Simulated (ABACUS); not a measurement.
The system is MnAu.

```xyz
2
Lattice="3.1887 0.0000 0.0000 0.0000 3.1887 0.0000 0.0000 0.0000 3.3099" Properties=species:S:1:pos:R:3 pbc="T T T"
Au    0.0000    0.0000    0.0000
Mn    1.5944    1.5944    1.6549
```

The cell comes from a database or a generator and needn't be the stable form of this composition.

* Program: ABACUS 3.10.1
* Task: single point
* Functional: PBE
* Potentials or basis: PseudoDojo NC SR 0.4.1 PBE standard
* Cutoff: 1320 eV
* Density cutoff: 5279 eV
* Basis: plane waves
* k mesh: 8 × 8 × 8
* Occupations: fermi-dirac, width 0.05 eV
* Spin: collinear spin, ferromagnetic start
* Starting moments: [0.0, 4.0] μB

On this cell: pressure -0.8 GPa; largest force under 0.003 eV/Å; net moment 4.17 μB per cell; band gap on the k mesh none (metal or under the smearing width).

The same run follows on a disturbed copy (atoms moved at random, drawn with an rms of 0.05 Å):

```xyz
2
Lattice="3.1887 0.0000 0.0000 0.0000 3.1887 0.0000 0.0000 0.0000 3.3099" Properties=species:S:1:pos:R:3 pbc="T T T"
Au   -0.0587   -0.0205    0.0332
Mn    1.5909    1.5994    1.6663
```

What changes?

The energy (extrapolated to zero smearing) moves by +3.9 meV/atom; pressure -0.6 GPa; largest force 0.247 eV/Å; net moment 4.17 μB per cell; band gap on the k mesh none (metal or under the smearing width).

Forces in eV/Å, atoms in the order of the input:
```
Au   0.208  0.097 -0.091
Mn  -0.208 -0.097  0.091
```

Stress tensor (GPa, compression positive):
```
-0.58  0.10 -0.10
 0.10 -0.49 -0.05
-0.10 -0.05 -0.87
```

Time and hardware: of two timed runs behind this (PBE single point; inputs of 2 atoms), the shorter took 23 s of wall time and the longer 78 s, on 4 MPI ranks of AMD EPYC 9R45 (Zen 5). Launch command: `OMP_NUM_THREADS=1 mpirun -np 4 abacus > log`. The hosts were shared, so the times are rough.
